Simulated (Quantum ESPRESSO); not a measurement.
# SmO under changes of volume

One of the cells (15.927 Å³/atom); the others are scaled copies at fixed shape and fractional positions:

```
Sm O
1.0
     0.00000    2.51600    2.51600
     2.51600    0.00000    2.51600
     2.51600    2.51600    0.00000
Sm O
1 1
Direct
  0.00000 0.00000 0.00000
  0.50000 0.50000 0.50000
```

* Program: Quantum ESPRESSO 7.5
* Functional: PBEsol
* Potentials or basis: SSSP 1.3 efficiency PBE
* Cutoff: 748 eV
* Density cutoff: 5987 eV
* k mesh: 9 × 9 × 9
* Occupations: fermi-dirac, width 0.05 eV
* Spin: collinear spin, ferromagnetic start
* Starting moments: [5.0, 0.0] μB

```tsv
volume (Å³/atom)	energy over the lowest point (meV/atom)	pressure (GPa)	moment (μB per cell)
14.971	0.05	1.4	5.80
15.290	0.00	-1.3	5.80
15.608	?	?	?
15.927	14.68	-5.7	5.82
16.245	28.04	-7.5	5.84
16.564	44.72	-9.1	5.86
16.883	64.33	-10.5	5.88
```

**Question.** What does the run at 15.608 Å³/atom give?

**Answer.** Energy over the lowest point 5.11 meV/atom; pressure -3.7 GPa; moment 5.81 μB per cell.

Worked out: A Birch-Murnaghan fit of order 3 (a polynomial in V^(-2/3)) to the other rows has its minimum at 15.13 Å³/atom with B0 = V·E''(V) = 132 GPa and B' = 5.8. It gives 5.11 meV/atom at 15.608 Å³/atom, against the run's 5.11, and -dE/dV = -3.7 GPa, against -3.7. A parabola through the other rows of the moment, of slope 0.031 μB per Å³/atom there, gives 5.81 μB, against the run's 5.81.

Energies are extrapolated to zero smearing.

Caveats: the potentials were made for another functional, which shifts forces and pressure; the magnetic or orbital state may not be the lowest; without U or exact exchange the f levels are misplaced, which can close gaps and shift moments and volumes.

Run times: 7 timed runs behind this (PBEsol single point; inputs of 2 atoms) took 49 to 79 s of wall time each (median 61 s), on 2 MPI ranks of Arm Neoverse V2. Launch command: `OMP_NUM_THREADS=1 mpirun -n 2 pw.x -nk 2 -in pw.in > pw.out`. The hosts were shared with other jobs.
